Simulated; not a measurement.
An input for the program (NiO2):

Contents of input.yaml:

```yaml
crystal:
  lattice:
    - [3.0148963699, 0.0, 0.0]
    - [-1.5074481849, 2.6109768462, 0.0]
    - [0.0, 0.0, 4.9748837796]
  atoms:
    - { symbol: Ni, position: [0.0, 0.0, 0.5] }
    - { symbol: O, position: [0.3333333333, 0.6666666667, 0.293961] }
    - { symbol: O, position: [0.6666666667, 0.3333333333, 0.706039] }
kpoints:
  mp_grid: { grid: [11, 11, 6] }
  band_path:
    path:
      - [0.0, 0.0, 0.0]
      - [0.5, 0.0, 0.0]
      - [0.3333333333, 0.3333333333, 0.0]
      - [0.0, 0.0, 0.0]
      - [0.0, 0.0, 0.5]
      - [0.5, 0.0, 0.5]
      - [0.3333333333, 0.3333333333, 0.5]
      - [0.0, 0.0, 0.5]
    npoints: 10
scf:
  occupations: { method: fermi_dirac, width: 0.01 }
hamiltonian:
  xc: r2scan
  dispersion: d4
  pseudopotentials: { kind: all_electron, datasets: crystal }
  hubbard:
    occupation_matrices:
      s0_up:
        matrix:
          - [0.98, 0.0, 0.0, 0.0, 0.0]
          - [0.0, 0.98, 0.0, 0.0, 0.0]
          - [0.0, 0.0, 0.98, 0.0, 0.0]
          - [0.0, 0.0, 0.0, 0.98, 0.0]
          - [0.0, 0.0, 0.0, 0.0, 0.98]
      s0_down:
        matrix:
          - [0.869861, 0.128082, -0.145488, -0.202634, 0.122356]
          - [0.128082, 0.831053, 0.169189, 0.235644, -0.142288]
          - [-0.145488, 0.169189, 0.787818, -0.267668, 0.161625]
          - [-0.202634, 0.235644, -0.267668, 0.607195, 0.225109]
          - [0.122356, -0.142288, 0.161625, 0.225109, 0.844073]
    sites:
      - { site: 0, l: d, u_eff: 4, starting_ns: [{ spin: up, occupation_matrix: s0_up }, { spin: down, occupation_matrix: s0_down }] }
    double_counting: fll
    projectors: augmentation-sphere
magnetization:
  spin_polarized: true
  initial_magnetization: 0.0
  spin_locking: { lock_magnetization: hard }
output:
  forces: true
  stress: true
  eigenvalues: true
```

Potentials or basis: all-electron PAW datasets made for the crystal.

The run is started by

```console
$ dft run input.yaml --threads 4 --pin off --max-ram 10240MiB --backend cpu --events-out ev --progress --plain --runs-dir out
```

Task: What does the program do with it?

Result: The run stopped without a result. It printed:

Output:

```text
Error: inconsistent input (hamiltonian.hubbard.sites[].starting_ns, hamiltonian.hubbard.projectors): no run on orbitals of augmentation spheres has been started from typed occupations: leave starting_ns out
```

The r2SCAN+D4+U band structure behind this (3 atoms in its input) lasted 0.31 s of wall time on 4 threads of Arm Neoverse V1, with a peak memory of 0.13 GiB. The host was shared, and the program was a development build.
